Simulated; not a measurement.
## Electric field gradients in LiAlPO₄F

The cell is a computed structure from the Materials Project (it need not be an observed phase).

Space group P-1 (No. 2); a = 5.1281, b = 5.1931, c = 6.9817 Å, α = 107.49°, β = 108.19°, γ = 97.98°.

| site | Wyckoff | site symmetry | x | y | z |
| --- | --- | --- | --- | --- | --- |
| Li | 2i | 1 | 0.2680 | 0.6203 | 0.2368 |
| Al3 | 1b | -1 | 0.0000 | 0.0000 | 0.5000 |
| Al4 | 1a | -1 | 0.0000 | 0.0000 | 0.0000 |
| P | 2i | 1 | 0.3256 | 0.6438 | 0.7534 |
| O7 | 2i | 1 | 0.1289 | 0.6827 | 0.8859 |
| O8 | 2i | 1 | 0.2475 | 0.7817 | 0.5829 |
| O9 | 2i | 1 | 0.3008 | 0.3280 | 0.6471 |
| O10 | 2i | 1 | 0.6419 | 0.7605 | 0.9025 |
| F | 2i | 1 | 0.0970 | 0.9343 | 0.2572 |

One atom of each set is listed.

Level of theory: DFT, PBE, plane waves and PAW, scalar-relativistic, 420 eV cutoff, Γ-centred 5×4×4 k-points, Fermi–Dirac smearing 0.02 eV.

Conventions: |V_zz| ≥ |V_yy| ≥ |V_xx|, η = (V_xx − V_yy)/V_zz, C_Q = eQV_zz/h.

⁶Li: I = 1, Q = -0.8080 mb; ²⁷Al: I = 5/2, Q = 146.6 mb; ¹⁷O: I = 5/2, Q = -25.58 mb. Quadrupole moments are those of Pyykkö's year-2017 table.

Task: Which values are expected at the nuclei?

Result: 

```
site  atoms                                                          first shell  V_zz (10²¹ V/m²)     η  C_Q (MHz)
  Li      2                                    1 F at 1.95 Å, 5 O at 2.05–2.46 Å              0.13  0.64     -0.002
 Al3      1                                         2 F at 1.86 Å, 4 O at 1.89 Å              2.05  0.46       7.26
 Al4      1                                    2 F at 1.86 Å, 4 O at 1.86–1.90 Å              1.84  0.32       6.53
   P      2                                                   4 O at 1.54–1.56 Å             -0.67  0.70          –
  O7      2              1 P at 1.56 Å, 1 Al at 1.90 Å; also 2 Li at 2.14–2.46 Å              9.92  0.23      -6.14
  O8      2  1 P at 1.54 Å, 1 Al at 1.89 Å, angle 139°; also 2 Li at 2.35–3.31 Å             10.40  0.30      -6.43
  O9      2   1 P at 1.55 Å, 1 Al at 1.89 Å, 1 Li at 2.05 Å; also 1 Li at 3.29 Å             10.18  0.31      -6.30
 O10      2                   1 P at 1.54 Å, 1 Al at 1.86 Å; also 1 Li at 2.11 Å             10.79  0.05      -6.67
   F      2                   2 Al at 1.86 Å, 1 Li at 1.95 Å; also 1 P at 3.29 Å              9.27  0.66          –
```

At O7, O8 and O10 V_zz points along the shorter of its two bonds, to P (within 8°) in each case. At O9 V_zz points along its shortest bond, to P (within 6°).

P, F have no stable isotope with a ground-state quadrupole moment in the table, so no C_Q is given.

With these PAW files V_zz is typically within 2 to 3 % of all-electron values, but misses above 10 % occur on Li.

The run took 34 s of wall time (34 s of CPU time) and 0.61 GiB at its peak, on 1 thread of Arm Neoverse V2 (aarch64; 8 cores open to the job, memory cap 2.5 GiB, no GPU), a shared host with a load of 0.5 a core.
